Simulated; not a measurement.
## Zn: equation of state with PBEsol

The system is Zn.

```
Zn
1.0
     0.00000    1.96478    1.96478
     1.96478    0.00000    1.96478
     1.96478    1.96478    0.00000
Zn
1
Direct
  0.00000 0.00000 0.00000
```

This isn't the form of Zn at room conditions, which is hcp.

```json
{
 "Program": "unnamed code",
 "Task": "equation of state",
 "Functional": "PBEsol",
 "Potentials or basis": "built-in PAW",
 "Cutoff": "420 eV",
 "Density cutoff": "1680 eV",
 "k mesh": "12 × 12 × 12",
 "Occupations": "fermi-dirac, width 0.05 eV",
 "Spin": "no spin polarisation"
}
```

```json
{
  "Equilibrium volume": "14.10 Å³/atom (rough: see the caveat)",
  "Bulk modulus": "86 GPa (rough)"
}
```

Energy against volume, from the lowest point:
```
volume (Å³/atom)  energy (meV/atom)
          14.259               0.00
          14.563               3.37
          14.866               9.53
          15.169              18.25
          15.473              29.11
          15.776              41.85
          16.080              56.24
```

All runs of the series together: 3.8 s on 2 threads of Arm Neoverse V2, with other jobs on the host.

Caveat: the minimum lies near or beyond the end of the volumes run.
